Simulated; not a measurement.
# BN: the effect of functional

BN:

```
CELL_PARAMETERS angstrom
2.45684 0.00000 0.00000
-1.22126 2.13181 0.00000
-0.61779 -1.06590 2.96084
ATOMIC_POSITIONS crystal
N 0.66851 0.33238 0.98500
B 0.97964 0.98350 0.00181
```

The cell comes from a database or a generator and needn't be the stable form of this composition.

The cell isn't the ideal one: volume scaled by 0.94.

Alike in all runs:

```yaml
Program: an electronic-structure code
Task: single point
Potentials_or_basis: all-electron LAPW, scalar-relativistic
Basis_error_allowed: 0.001 eV/atom
k_mesh: 13 × 13 × 9
Occupations: fermi-dirac, width 0.05 eV
Spin: no spin polarisation
```

```csv
functional,cutoff,gap on the mesh (eV),pressure (GPa),largest force (eV/Å)
LDA,586 eV (chosen from the basis error),2.60,14.3,3.11
PBEsol,584 eV (chosen from the basis error),2.67,20.2,3.14
r2SCAN,583 eV (chosen from the basis error),?,?,?
```

Task: What does the run with functional r2SCAN give?

Result: gap on the mesh 3.25 eV; pressure 19.7 GPa; largest force 3.15 eV/Å.

Caveats: an odd mesh through Γ misses points on the zone boundary, where band edges often lie; forces of over 1 eV/Å show positions far from the minimum, so gaps and moduli don't describe the material at rest.

Wall-clock times with 2 atoms in the input: PBEsol single point, 33 s; r2SCAN single point, 34 s; LDA single point, 41 s. They ran on one thread of AMD EPYC 9R45 (Zen 5). Each time covers all that its run computed. The hosts were shared with other jobs. The program was a development build.
